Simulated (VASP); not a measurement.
A run of VASP 6.6.1:

Contents of INCAR:

```
ALGO     = Fast           # electronic algorithm
EDIFF    = 1E-8           # SCF threshold, eV
ENCUT    = 520            # plane-wave cutoff, eV
GGA      = PE             # functional
ISIF     = 2              # what is computed and relaxed
ISMEAR   = -1             # smearing method
LASPH    = T              # aspherical terms in the spheres
LCHARG   = F              # write CHGCAR
LEFG     = T            
LREAL    = F              # projectors in reciprocal space
LWAVE    = F              # write WAVECAR
NBANDS   = 25             # bands
NELM     = 100            # most SCF steps
PREC     = Accurate       # precision mode
SIGMA    = 0.02           # smearing width, eV
```

The input KPOINTS:

```
k-points
0
Gamma
  5 5 5
```

POSCAR

```
KIO3
1.0
    3.1697989933      1.8300843020      2.6414000000
   -3.1697989933      1.8300843020      2.6414000000
    0.0000000000     -3.6601686041      2.6414000000
K I O
1 1 3
Direct
    0.0093000000      0.0093000000      0.0093000000
    0.5000000000      0.5000000000      0.5000000000
    0.5442000000      0.1072000000      0.5442000000
    0.5442000000      0.5442000000      0.1072000000
    0.1072000000      0.5442000000      0.5442000000
```

Potentials or basis: VASP PAW PBE potentials, release 64 (K_sv, I, O).

Command:

```sh
$ cat potpaw_PBE.64/K_sv/POTCAR potpaw_PBE.64/I/POTCAR potpaw_PBE.64/O/POTCAR > POTCAR
$ mpirun -np 1 vasp_std > vasp.out
```

Hardware: 1 thread of Intel(R) Xeon(R) 6975P-C (Granite Rapids), with other jobs on the host.

Question: How long does it take, and how much memory?

Answer: Wall time 38 s on 1 thread of Intel(R) Xeon(R) 6975P-C (Granite Rapids), with other jobs on the host, peak memory 0.22 GiB. Counts: scf iterations 26, k points 19.
